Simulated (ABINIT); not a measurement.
Write the native input for ABINIT 10.8.3 (patched build) that does the following.

| Property | Result |
| --- | --- |
| Task | band structure |
| Functional | PBEsol |
| Potentials or basis | PseudoDojo NC SR PBEsol v0.4.1 standard |
| Cutoff | 1116 eV |
| k mesh | 10 × 10 × 8 |
| Occupations | fermi-dirac, width 0.05 eV |
| Spin | no spin polarisation |

The system is NbB2.

```
Nb B
1.0
     3.08600    0.00000    0.00000
    -1.54300    2.67255    0.00000
     0.00000    0.00000    3.30600
Nb B
1 2
Direct
  0.00000 0.00000 0.00000
  0.66667 0.33333 0.50000
  0.33333 0.66667 0.50000
```

The input as run:

run.abi

```
# Datasets: ground state, then fixed potential
ndtset 2

# Pseudopotentials
pp_dirpath "./"
pseudos "Nb.upf, B.upf"

# Structure
acell 3*1.0
rprim
     5.8316948206     0.0000000000     0.0000000000
    -2.9158474103     5.0503958618     0.0000000000
     0.0000000000     0.0000000000     6.2474345680
ntypat 2
znucl 41 5
natom 3
typat 1 2 2
xred
     0.0000000000     0.0000000000     0.0000000000
     0.6666666667     0.3333333333     0.5000000000
     0.3333333333     0.6666666667     0.5000000000

# Plane-wave basis
ecut 41.0

# Exchange and correlation
ixc -116133

# Bands and occupations
occopt 3
tsmear 0.00183747

# SCF cycle
nstep 100

# Output
iomode 3
prtwf 0
prteig 0
prtebands 0
prtden1 1

# Dataset 1
kptopt1 1
ngkpt1 10 10 8
nshiftk1 1
shiftk1 0.0 0.0 0.0
nband1 14
tolvrs1 1.0e-10

# Dataset 2: bands along G-M-K-G-A-L-H-A
iscf2 -2
getden2 1
nband2 20
nbdbuf2 4
tolwfr2 1.0e-11
kptopt2 -7
ndivsm2 5
prteig2 1
prtvol2 -3
kptbounds2
     0.0000000000     0.0000000000     0.0000000000
     0.5000000000     0.0000000000     0.0000000000
     0.3333333333     0.3333333333     0.0000000000
     0.0000000000     0.0000000000     0.0000000000
     0.0000000000     0.0000000000     0.5000000000
     0.5000000000     0.0000000000     0.5000000000
     0.3333333333     0.3333333333     0.5000000000
     0.0000000000     0.0000000000     0.5000000000
```

Potentials or basis: PseudoDojo NC SR PBEsol v0.4.1 standard.

Launch:

```bash
$ abinit run.abi > log 2>&1
```

Results of the run:

```json
{"Pressure": "1.0 GPa", "Band gap on the k mesh": "none (metal or under the smearing width)", "Valence electrons inside the program's atomic spheres": "Nb 9.49; B 2.81"}
```

It took 82 s on 1 thread of Arm Neoverse V2, on a shared host, peak memory 0.1 GiB.
